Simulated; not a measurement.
Input deck for the program, then the block of the output on the nuclei.

The cell is a Materials Project structure (computed, not necessarily an observed phase), taken as it stands.

```yaml
crystal:
  lattice:
    - [1.940572465, -5.1385182, 0.0]
    - [1.940572465, 5.1385182, 0.0]
    - [0.0, 0.0, 10.30944779]
  atoms:
    - { symbol: Ta, position: [0.19701168, 0.80298832, 0.25] }
    - { symbol: Ta, position: [0.8667314, 0.1332686, 0.43993506] }
    - { symbol: Ta, position: [0.1332686, 0.8667314, 0.56006494] }
    - { symbol: Ta, position: [0.1332686, 0.8667314, 0.93993506] }
    - { symbol: Ta, position: [0.80298832, 0.19701168, 0.75] }
    - { symbol: Ta, position: [0.8667314, 0.1332686, 0.06006494] }
    - { symbol: "N", position: [0.04711473, 0.95288527, 0.38115503] }
    - { symbol: "N", position: [0.69190517, 0.30809483, 0.57408571] }
    - { symbol: "N", position: [0.30809483, 0.69190517, 0.42591429] }
    - { symbol: "N", position: [0.69190517, 0.30809483, 0.92591429] }
    - { symbol: "N", position: [0.23678193, 0.76321807, 0.75] }
    - { symbol: "N", position: [0.30809483, 0.69190517, 0.07408571] }
    - { symbol: "N", position: [0.04711473, 0.95288527, 0.11884497] }
    - { symbol: "N", position: [0.95288527, 0.04711473, 0.88115503] }
    - { symbol: "N", position: [0.76321807, 0.23678193, 0.25] }
    - { symbol: "N", position: [0.95288527, 0.04711473, 0.61884497] }
kpoints:
  mp_grid: { grid: [8, 8, 3] }
scf:
  occupations: { method: fermi_dirac, width: 0.02 }
hamiltonian:
  xc: pbe
  pseudopotentials: { kind: paw, frozen_core: stored }
output:
  forces: true
  stress: true
  populations: true
  efg:
    quadrupole_moments_barn: { Ta: 3.17, "N": 0.02044 }
    contact_densities: true
```

```sh
dft run input.yaml --threads 1 --pin off --max-ram 2560MiB --backend cpu --events-out ev --progress --plain --runs-dir out
```

Of the output, the block on the nuclei alone is shown; the set-up, the SCF iterations, energies, forces and stress are cut. One atom of each set with nearly equal values is shown.

```
--- PAW observables at the nuclei: V_zz in 10²¹ V/m², potentials from the cell's mean, atoms counted from 1 ---
  atom   1  Ta V_zz =    -9.299753   η = 0.1084   by run symmetry: allowed   C_q = -712.8285 MHz
            electrostatic potential = -14490.938553 V   contact ρ = 8154531.547821 e/Å³
  atom   2  Ta V_zz =   +10.195345   η = 0.5895   by run symmetry: allowed   C_q = +781.4758 MHz
            electrostatic potential = -14491.219933 V   contact ρ = 8154537.712555 e/Å³
  atom   7  N  V_zz =    -2.398046   η = 0.7979   by run symmetry: allowed   C_q = -1.1852 MHz
            electrostatic potential = -522.204125 V   contact ρ = 1415.551406 e/Å³
  atom   8  N  V_zz =    +0.748329   η = 0.0779   by run symmetry: allowed   C_q = +0.3699 MHz
            electrostatic potential = -521.971938 V   contact ρ = 1414.683364 e/Å³
  atom  11  N  V_zz =    +0.834784   η = 0.1267   by run symmetry: allowed   C_q = +0.4126 MHz
            electrostatic potential = -521.759939 V   contact ρ = 1414.680647 e/Å³
```

Hardware: 1 thread of Arm Neoverse N1 (aarch64; 40 cores open to the job, memory cap 2.5 GiB, no GPU), a shared host with a load of 0.9 a core. Wall time 2 min, CPU time 2 min, peak memory 0.82 GiB.

Without spin–orbit coupling the gradients at and beside Ta can be off by some per cent, at some sites by more.
